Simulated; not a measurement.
Nb: equation of state with r2SCAN

**The experiment to reproduce.**

“Pressure effects on the electronic structure and superconductivity of (TaNb)0.67(HfZrTi)0.33 high entropy alloy”, 2019, arxiv:1910.08312 quotes, for a bulk crystal of Nb: bulk modulus 169 GPa.

Nb:

```xyz
1
Lattice="-1.6640 1.6640 1.6640 1.6640 -1.6640 1.6640 1.6640 1.6640 -1.6640" Properties=species:S:1:pos:R:3 pbc="T T T"
Nb    0.0000    0.0000    0.0000
```

| Property | Result |
| --- | --- |
| Program | unnamed code |
| Task | equation of state |
| Functional | r2SCAN |
| Potentials or basis | all-electron LAPW, scalar-relativistic |
| Basis error allowed | 0.001 eV/atom |
| k mesh | 11 × 11 × 11 |
| Occupations | fermi-dirac, width 0.05 eV |
| Spin | no spin polarisation |

```
Equilibrium volume                      : 18.09 Å³/atom
Bulk modulus                            : 180 GPa
Pressure derivative of the bulk modulus : 3.5
```

Energy against volume, from the lowest point:
```
volume (Å³/atom)  energy (meV/atom)
          17.322              19.55
          17.691               5.15
          18.060               0.00
          18.428               3.37
          18.797              14.51
          19.165              32.71
          19.534              57.29
```

All runs of the series together: 40 s on 1 thread of Arm Neoverse V1, on a shared host.

Against the measured bulk modulus of Nb, 169 GPa (quoted in “Pressure effects on the electronic structure and superconductivity of (TaNb)0.67(HfZrTi)0.33 high entropy alloy”, 2019, arxiv:1910.08312), the calculated 180 GPa is off by +6.3 %. The fit is for a static lattice scaled at fixed shape and fixed fractional positions.
